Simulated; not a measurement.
Runs of the program on LaSe. Symmetry: Fm-3m, No. 225, cubic system. Conventional cell: a = 6.060 Å, b = 6.060 Å, c = 6.060 Å, α = 90.00°, β = 90.00°, γ = 90.00°. Around La (site symmetry m-3m) lie 6 Se at 3.03 Å. Around Se (site symmetry m-3m) lie 6 La at 3.03 Å.

```tsv
task	level	potentials or basis	spin	U	cell	k mesh	cutoff (eV)	smearing	start of the occupations	double counting	hubbard projectors	crystal symmetry	basis error allowed	other keys	mesh quality	gap on the mesh (eV)	pressure (GPa)
density of states	LDA+U	all-electron LAPW, relativistic spinors	SOC, no magnetisation	La f U = 5 eV	cell stretched	6 × 6 × 6	145	fermi-dirac 0.005 eV	auto	fll	ortho-atomic	detect False	0.001 eV/atom	crystal.symmetry = detect False; scf.occupations.method = fermi_dirac;	coarse	none	(a)
single point	PBE	all-electron LAPW, scalar-relativistic	off	-	as given	5 × 5 × 5	150	fermi-dirac 0.03 eV	-	-	-	-	0.003 eV/atom	-	coarse	none	1.7
density of states	SVWN5	all-electron LAPW, scalar-relativistic	off	-	as given	8 × 8 × 8	172	fermi-dirac 0.1 eV	-	-	-	-	0.001 eV/atom	-	not flagged	none	-3.1
relaxation of the atoms	LDA+U	all-electron LAPW, scalar-relativistic	off	La f U = 5 eV	atoms relaxed from: atoms moved at random, drawn with an rms of 0.1 Å	4 × 4 × 4	-	fermi-dirac 0.1 eV	auto	amf	atomic	-	0.0005 eV/atom	-	coarse	none	-3.1
```

Question: Estimate the missing entries.

Answer: (a) -11.3.

Caveats: some runs use coarse meshes; the k mesh is thin for a metal, which can move the energy by tens of meV per atom (some runs); U is the effective U less J, on atomic orbitals that reach past the spheres (some runs); U without spin polarisation on a metal has little footing (some runs).

A k mesh can miss the band edges, and rows without SOC leave out spin-orbit coupling on La, Se.

A gap of «none» marks a metal or a gap under the smearing width.

Run times: 4 timed runs behind this (inputs of 2 atoms) needed 2.4 s to 3.6 min of wall time each, on 2 threads of Arm Neoverse N1. For example: PBE single point, 2.4 s; LDA+U relaxation, 57 s. Launch command: `dft run input.yaml --threads 2 --pin off --max-ram 6144MiB --backend cpu --events-out ev --progress --plain --runs-dir out`. The times give a sense of scale, and aren't a controlled comparison. The hosts were shared, so the times are rough. The program was a development build.
